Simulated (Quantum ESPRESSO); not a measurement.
# AgI (Fm-3m) in Quantum ESPRESSO: further runs

The runs below take AgI through dielectric tensor, with WC, BLYP, AM05.

Everything below comes from runs of Quantum ESPRESSO 7.5. Logs are shortened: lines on timing, memory, paths and dates and some standing lists are left out, and cuts for length are marked.

## (1) Starting point

Symmetry: Fm-3m, No. 225, cubic system. The conventional cell has a = 6.169 Å, b = 6.169 Å, c = 6.169 Å, α = 90.00°, β = 90.00°, γ = 90.00°. Around I (site symmetry m-3m) lie 6 Ag at 3.08 Å. Ag (site symmetry m-3m) is surrounded by 6 I at 3.08 Å.

Measurements of this composition are mostly on another form, of space group No. 229.

## (2) Dielectric tensor, WC

Contents of pw.in:

```
&CONTROL
  calculation = 'scf'
  prefix = 'pwscf'
  outdir = './tmp'
  pseudo_dir = './pseudo'
  tprnfor = .true.
  tstress = .true.
  disk_io = 'low'
/
&SYSTEM
  ibrav = 0
  nat = 2
  ntyp = 2
  ecutwfc = 56
  ecutrho = 448
  nbnd = 20
  input_dft = 'wc'
  occupations = 'smearing'
  smearing = 'fd'
  degauss = 0.00367493
/
&ELECTRONS
  conv_thr = 4d-10
  electron_maxstep = 120
  mixing_beta = 0.5
/
ATOMIC_SPECIES
I    126.9045 i_pbe_v1.uspp.F.UPF
Ag   107.8682 ag_pbe_v1.4.uspp.F.UPF
CELL_PARAMETERS angstrom
   0.0000000000    3.0845000000    3.0845000000
   3.0845000000    0.0000000000    3.0845000000
   3.0845000000    3.0845000000    0.0000000000
ATOMIC_POSITIONS angstrom
I      3.0845000000    3.0845000000    3.0845000000
Ag     0.0000000000    0.0000000000    0.0000000000
K_POINTS automatic
6 6 6 1 1 1
```

Contents of gamma.in:

```
&CONTROL
  calculation = 'bands'
  prefix = 'pwscf'
  outdir = './tmp'
  pseudo_dir = './pseudo'
  disk_io = 'low'
  verbosity = 'high'
/
&SYSTEM
  ibrav = 0
  nat = 2
  ntyp = 2
  ecutwfc = 56
  ecutrho = 448
  nbnd = 20
  input_dft = 'wc'
  occupations = 'smearing'
  smearing = 'fd'
  degauss = 0.00367493
/
&ELECTRONS
  conv_thr = 1d-08
  electron_maxstep = 120
  mixing_beta = 0.5
  diago_full_acc = .true.
  startingwfc = 'random'
/
ATOMIC_SPECIES
I    126.9045 i_pbe_v1.uspp.F.UPF
Ag   107.8682 ag_pbe_v1.4.uspp.F.UPF
CELL_PARAMETERS angstrom
   0.0000000000    3.0845000000    3.0845000000
   3.0845000000    0.0000000000    3.0845000000
   3.0845000000    3.0845000000    0.0000000000
ATOMIC_POSITIONS angstrom
I      3.0845000000    3.0845000000    3.0845000000
Ag     0.0000000000    0.0000000000    0.0000000000
K_POINTS crystal
1
0.0 0.0 0.0 1
```

Contents of scf2.in:

```
&CONTROL
  calculation = 'scf'
  prefix = 'pwscf'
  outdir = './tmp'
  pseudo_dir = './pseudo'
  tprnfor = .true.
  tstress = .true.
  disk_io = 'low'
/
&SYSTEM
  ibrav = 0
  nat = 2
  ntyp = 2
  ecutwfc = 56
  ecutrho = 448
  nbnd = 20
  input_dft = 'wc'
  occupations = 'fixed'
/
&ELECTRONS
  conv_thr = 1d-13
  electron_maxstep = 120
  mixing_beta = 0.5
  startingpot = 'file'
/
ATOMIC_SPECIES
I    126.9045 i_pbe_v1.uspp.F.UPF
Ag   107.8682 ag_pbe_v1.4.uspp.F.UPF
CELL_PARAMETERS angstrom
   0.0000000000    3.0845000000    3.0845000000
   3.0845000000    0.0000000000    3.0845000000
   3.0845000000    3.0845000000    0.0000000000
ATOMIC_POSITIONS angstrom
I      3.0845000000    3.0845000000    3.0845000000
Ag     0.0000000000    0.0000000000    0.0000000000
K_POINTS automatic
6 6 6 1 1 1
```

Contents of ph.in:

```
dielectric of AgI
&INPUTPH
  prefix = 'pwscf'
  outdir = './tmp'
  tr2_ph = 1d-18
  fildyn = 'dyn'
  niter_ph = 90
  alpha_mix(1) = 0.7
  epsil = .true.
  trans = .false.
  zeu = .true.
/
0.0000000000 0.0000000000 0.0000000000
```

Potentials or basis: GBRV 1.5 PBE.

Command:

```sh
> OMP_NUM_THREADS=1 pw.x -in pw.in > pw.out
> OMP_NUM_THREADS=1 pw.x -in gamma.in > gamma.out
> OMP_NUM_THREADS=1 pw.x -in scf2.in > scf2.out
> OMP_NUM_THREADS=1 ph.x -in ph.in > ph.out
```

pw.out:

```text
This program is part of the open-source Quantum ESPRESSO suite
     for quantum simulation of materials; please cite
         "P. Giannozzi et al., J. Phys.:Condens. Matter 21 395502 (2009);
         "P. Giannozzi et al., J. Phys.:Condens. Matter 29 465901 (2017);
         "P. Giannozzi et al., J. Chem. Phys. 152 154105 (2020);
     in publications or presentations arising from this work. More details at

     IMPORTANT: XC functional enforced from input :
     Exchange-correlation= WC
                           (   1   4  11   4   0   0   0)
     Any further DFT definition will be discarded
     Please, verify this is what you really want

     Message from routine setup:
     using ibrav=0 with symmetry is DISCOURAGED, use correct ibrav instead

     G-vector sticks info
     --------------------
     sticks:   dense  smooth     PW     G-vecs:    dense   smooth      PW
     Sum        2095    1045    313                63375    22371    3719

     Using Slab Decomposition

     bravais-lattice index     =            0
     lattice parameter (alat)  =       8.2433  a.u.
     unit-cell volume          =     396.0782 (a.u.)^3
     number of atoms/cell      =            2
     number of atomic types    =            2
     number of electrons       =        26.00
     number of Kohn-Sham states=           20
     kinetic-energy cutoff     =      56.0000  Ry
     charge density cutoff     =     448.0000  Ry
     scf convergence threshold =      4.0E-10
     mixing beta               =       0.5000
     number of iterations used =            8  plain     mixing
     Exchange-correlation= WC
                           (   1   4  11   4   0   0   0)

     celldm(1)=   8.243253  celldm(2)=   0.000000  celldm(3)=   0.000000
     celldm(4)=   0.000000  celldm(5)=   0.000000  celldm(6)=   0.000000

     crystal axes: (cart. coord. in units of alat)
               a(1) = (   0.000000   0.707107   0.707107 )
               a(2) = (   0.707107   0.000000   0.707107 )
               a(3) = (   0.707107   0.707107   0.000000 )

     reciprocal axes: (cart. coord. in units 2 pi/alat)
               b(1) = ( -0.707107  0.707107  0.707107 )
               b(2) = (  0.707107 -0.707107  0.707107 )
               b(3) = (  0.707107  0.707107 -0.707107 )

     PseudoPot. # 1 for I  read from file:
     i_pbe_v1.uspp.F.UPF
     Pseudo is Ultrasoft + core correction, Zval =  7.0
     Generated by new atomic code, or converted to UPF format
     Using radial grid of  893 points,  6 beta functions with:
                l(1) =   0
                l(2) =   0
                l(3) =   1
                l(4) =   1
                l(5) =   2
                l(6) =   2
     Q(r) pseudized with  8 coefficients,  rinner =    1.500   1.500   1.500
                                                       1.500   1.500

     PseudoPot. # 2 for Ag read from file:
     ag_pbe_v1.4.uspp.F.UPF
     Pseudo is Ultrasoft + core correction, Zval = 19.0
     Generated by new atomic code, or converted to UPF format
     Using radial grid of  887 points,  6 beta functions with:
                l(1) =   0
                l(2) =   0
                l(3) =   1
                l(4) =   1
                l(5) =   2
                l(6) =   2
     Q(r) pseudized with  6 coefficients,  rinner =    1.300   1.300   1.300
                                                       1.300   1.300

     atomic species   valence    mass     pseudopotential
     I                 7.00   126.90450     I ( 1.00)
     Ag               19.00   107.86820     Ag( 1.00)

     48 Sym. Ops., with inversion, found

   Cartesian axes

     site n.     atom                  positions (alat units)
         1        I      tau(   1) = (   0.7071068   0.7071068   0.7071068  )
         2        Ag     tau(   2) = (   0.0000000   0.0000000   0.0000000  )

     number of k points=    28  Fermi-Dirac smearing, width (Ry)=  0.0037
                       cart. coord. in units 2pi/alat
        k(    1) = (   0.0589256   0.0589256   0.0589256), wk =   0.0185185
        k(    2) = (   0.1767767   0.1767767  -0.0589256), wk =   0.0555556
        k(    3) = (   0.2946278   0.2946278  -0.1767767), wk =   0.0555556
        k(    4) = (  -0.2946278  -0.2946278   0.4124790), wk =   0.0555556
        k(    5) = (  -0.1767767  -0.1767767   0.2946278), wk =   0.0555556
        k(    6) = (  -0.0589256  -0.0589256   0.1767767), wk =   0.0555556
[... 20 lines left out ...]
        k(   27) = (   0.2946278   0.2946278   0.2946278), wk =   0.0185185
        k(   28) = (  -0.2946278  -0.2946278   0.8838835), wk =   0.0555556

     Dense  grid:    63375 G-vectors     FFT dimensions: (  60,  60,  60)

     Smooth grid:    22371 G-vectors     FFT dimensions: (  40,  40,  40)

     Initial potential from superposition of free atoms

     starting charge      25.4998, renormalised to      26.0000
     Starting wfcs are   17 randomized atomic wfcs +    3 random wfcs

     Self-consistent Calculation

     iteration #  1     ecut=    56.00 Ry     beta= 0.50
     Davidson diagonalization with overlap
     ethr =  1.00E-02,  avg # of iterations =  5.8

     total energy              =    -360.49420493 Ry
     estimated scf accuracy    <       1.07121427 Ry

     iteration #  2     ecut=    56.00 Ry     beta= 0.50
     Davidson diagonalization with overlap
     ethr =  4.12E-03,  avg # of iterations =  2.0
[... 50 lines left out ...]
     total energy              =    -360.99215076 Ry
     estimated scf accuracy    <          1.1E-09 Ry

     iteration # 10     ecut=    56.00 Ry     beta= 0.50
     Davidson diagonalization with overlap
     ethr =  4.32E-12,  avg # of iterations =  2.0

     End of self-consistent calculation

          k = 0.0589 0.0589 0.0589 (  2761 PWs)   bands (ev):

   -83.2566 -46.7455 -46.7454 -46.7454  -5.5378   4.0570   4.0570   4.1441
     4.1953   4.1953   5.5854   6.0875   6.0875   8.5355  14.7156  15.2785
    15.2785  16.1709  16.1709  16.3716

          k = 0.1768 0.1768-0.0589 (  2790 PWs)   bands (ev):

   -83.2567 -46.7457 -46.7455 -46.7455  -5.3811   3.6122   3.6784   3.9727
     4.2385   4.2646   4.9611   6.0202   6.7272   9.9143  13.4899  14.0280
    14.1261  15.8379  16.7574  17.1009

          k = 0.2946 0.2946-0.1768 (  2803 PWs)   bands (ev):

   -83.2567 -46.7459 -46.7456 -46.7455  -5.1152   2.7442   3.3650   3.4954
     4.3360   4.3603   4.7077   6.5741   7.2073  10.8533  12.2101  12.9101
    13.7528  16.7712  17.1329  18.5888

          k =-0.2946-0.2946 0.4125 (  2813 PWs)   bands (ev):

   -83.2567 -46.7460 -46.7456 -46.7456  -5.0139   2.4319   3.3041   3.3253
     4.3747   4.3908   4.7019   6.9962   7.0955  10.8262  11.7907  12.8302
    13.8047  17.1960  18.8020  18.8386
[... 13 lines left out ...]
          k = 0.2946 0.0589 0.0589 (  2802 PWs)   bands (ev):

   -83.2567 -46.7457 -46.7456 -46.7455  -5.3173   3.2457   3.9985   4.0185
     4.1907   4.2640   5.1423   5.8721   6.1477  10.2659  12.7733  13.7177
    14.9524  15.3383  18.0709  18.1526

          k = 0.4125 0.1768-0.0589 (  2797 PWs)   bands (ev):

   -83.2567 -46.7459 -46.7457 -46.7456  -5.1178   2.9463   3.6119   3.8377
     4.2739   4.3673   4.8470   5.6431   6.4959  10.1489  12.6860  13.5739
    14.6216  16.0932  18.9191  19.2894

          k =-0.1768-0.4125 0.5303 (  2806 PWs)   bands (ev):

   -83.2567 -46.7460 -46.7457 -46.7456  -4.9751   2.7876   3.3861   3.4493
     4.3527   4.4040   4.6840   5.9144   6.4946  10.4792  12.1122  13.8870
    14.5347  17.0325  18.1175  19.6652

          k =-0.0589-0.2946 0.4125 (  2798 PWs)   bands (ev):

   -83.2567 -46.7459 -46.7457 -46.7456  -5.0494   2.8156   3.3745   3.6901
     4.3353   4.3846   4.8166   5.5155   6.9358  11.0054  11.9048  13.6982
    13.8941  16.6819  18.6902  19.0892

          k = 0.0589-0.1768 0.2946 (  2804 PWs)   bands (ev):

   -83.2567 -46.7458 -46.7456 -46.7455  -5.2550   3.1655   3.6210   3.8887
     4.2561   4.3165   4.8898   5.8717   6.8253  10.6436  12.4335  13.6616
    14.0866  15.8339  17.6528  18.0935

          k = 0.5303 0.0589 0.0589 (  2808 PWs)   bands (ev):

   -83.2567 -46.7459 -46.7457 -46.7457  -5.0365   3.0705   3.9649   4.0460
     4.2728   4.3810   4.8583   5.3675   5.4332   8.6490  13.0137  14.8525
    15.9484  16.4436  19.8098  20.5548

          k =-0.0589-0.5303 0.6482 (  2809 PWs)   bands (ev):

   -83.2567 -46.7460 -46.7458 -46.7457  -4.9518   3.3566   3.6402   3.8207
     4.4038   4.4526   4.6283   5.0045   5.4684   8.9250  13.1491  14.8342
    15.6264  17.0476  19.2440  20.5598

          k = 0.0589-0.4125 0.5303 (  2800 PWs)   bands (ev):

   -83.2567 -46.7459 -46.7458 -46.7456  -4.9497   3.0095   3.4616   3.5219
     4.3713   4.4092   4.7405   5.1765   6.2914  10.1564  12.7350  14.2787
    14.4859  16.9844  17.8786  20.0457

          k = 0.1768-0.2946 0.4125 (  2805 PWs)   bands (ev):

   -83.2567 -46.7460 -46.7456 -46.7456  -5.0318   2.6336   3.3364   3.4525
     4.3470   4.3894   4.7041   6.3649   6.9878  11.1089  11.5056  13.2875
    14.1731  16.8002  18.1631  19.2652

          k =-0.6482 0.0589 0.0589 (  2808 PWs)   bands (ev):

   -83.2567 -46.7460 -46.7457 -46.7457  -4.9680   3.3293   3.9530   4.0855
     4.4077   4.4489   4.6085   4.9957   5.1625   8.1513  12.8776  15.9098
    16.5319  16.8144  20.0174  20.6019

          k =-0.5303 0.1768-0.0589 (  2806 PWs)   bands (ev):

   -83.2567 -46.7459 -46.7457 -46.7456  -5.0092   3.0490   3.6319   3.8206
     4.3196   4.4126   4.7575   5.3664   5.9014   9.3256  13.1593  13.9621
    15.3967  16.6681  19.5905  20.1244

          k =-0.4125 0.0589 0.0589 (  2807 PWs)   bands (ev):

   -83.2567 -46.7458 -46.7456 -46.7456  -5.1627   3.0060   3.9839   4.0055
     4.2022   4.3158   5.0340   5.6370   5.8694   9.6113  13.2287  13.5677
    15.3256  15.7505  18.9819  19.4498

          k = 0.1768 0.1768 0.1768 (  2806 PWs)   bands (ev):

   -83.2567 -46.7458 -46.7455 -46.7455  -5.3131   3.4405   3.6372   3.6372
     4.2818   4.2818   4.7440   6.6748   6.6748  10.1425  13.2205  13.8278
    13.8278  16.1084  16.6822  16.6822
[... 31 lines left out ...]
          k =-0.0589-0.2946 0.6482 (  2795 PWs)   bands (ev):

   -83.2567 -46.7459 -46.7458 -46.7457  -4.9354   3.2559   3.5045   3.6393
     4.4346   4.4492   4.7078   4.9891   5.5817  10.0379  13.1138  13.9431
    14.6991  17.6333  18.5285  20.4496

          k =-0.7660 0.1768 0.1768 (  2815 PWs)   bands (ev):

   -83.2567 -46.7460 -46.7458 -46.7457  -4.9465   3.2646   3.4761   3.6119
     4.3290   4.4293   4.6720   5.0889   6.0305   9.3154  13.1670  14.9541
    14.9552  16.4001  18.4958  20.5723

          k = 0.2946 0.2946 0.2946 (  2815 PWs)   bands (ev):

   -83.2567 -46.7460 -46.7455 -46.7455  -5.0595   2.4929   3.3332   3.3332
     4.3724   4.3724   4.7007   7.1828   7.1828  10.5519  12.7254  12.7254
    12.9707  17.0912  18.2240  18.2240

          k =-0.2946-0.2946 0.8839 (  2810 PWs)   bands (ev):

   -83.2567 -46.7460 -46.7456 -46.7456  -4.9921   2.6002   3.3428   3.3890
     4.3732   4.3866   4.6982   6.2055   6.9759  10.8581  11.7939  13.1904
    14.4205  17.4018  18.0057  18.5317

     the Fermi energy is     7.7015 ev

!    total energy              =    -360.99215076 Ry
     estimated scf accuracy    <          5.8E-11 Ry
     smearing contrib. (-TS)   =      -0.00000054 Ry
     internal energy E=F+TS    =    -360.99215022 Ry

     The total energy is F=E-TS. E is the sum of the following terms:
     one-electron contribution =    -211.15287525 Ry
     hartree contribution      =     113.32899815 Ry
     xc contribution           =     -77.05449516 Ry
     ewald contribution        =    -186.11377796 Ry

     convergence has been achieved in  10 iterations

     Forces acting on atoms (cartesian axes, Ry/au):

     atom    1 type  1   force =    -0.00000000    0.00000000    0.00000000
     atom    2 type  2   force =     0.00000000    0.00000000    0.00000000

     Total force =     0.000000     Total SCF correction =     0.000000

     Computing stress (Cartesian axis) and pressure

          total   stress  (Ry/bohr**3)                   (kbar)     P=      -35.18
  -0.00023912   0.00000000   0.00000000          -35.18        0.00        0.00
   0.00000000  -0.00023912   0.00000000            0.00      -35.18        0.00
   0.00000000   0.00000000  -0.00023912            0.00        0.00      -35.18

=------------------------------------------------------------------------------=
   JOB DONE.
=------------------------------------------------------------------------------=
```

Run time: 3.4 min. Hardware: 1 thread of Intel Xeon 6975P-C (Granite Rapids), shared host; peak memory 0.28 GiB.

What came out:

```yaml
Free_energy: -4911.5484 eV
Pressure: -3.5 GPa
Electronic_dielectric_tensor_diagonal: 7.72
Born_charges_mean_of_the_diagonal: I -1.70; Ag +1.69 e
```

Electronic dielectric tensor:
```
7.72 0.00 0.00
0.00 7.72 0.00
0.00 0.00 7.72
```

Born effective charge tensors (e):
atom 1, I
```
-1.70  0.00  0.00
 0.00 -1.70  0.00
 0.00  0.00 -1.70
```
atom 2, Ag
```
1.69 0.00 0.00
0.00 1.69 0.00
0.00 0.00 1.69
```

Caveat: the potentials were made for another functional, which shifts forces and pressure; the cell is more than 3 GPa from zero pressure, which shifts response properties.

(Continued in part 2 of 2.)
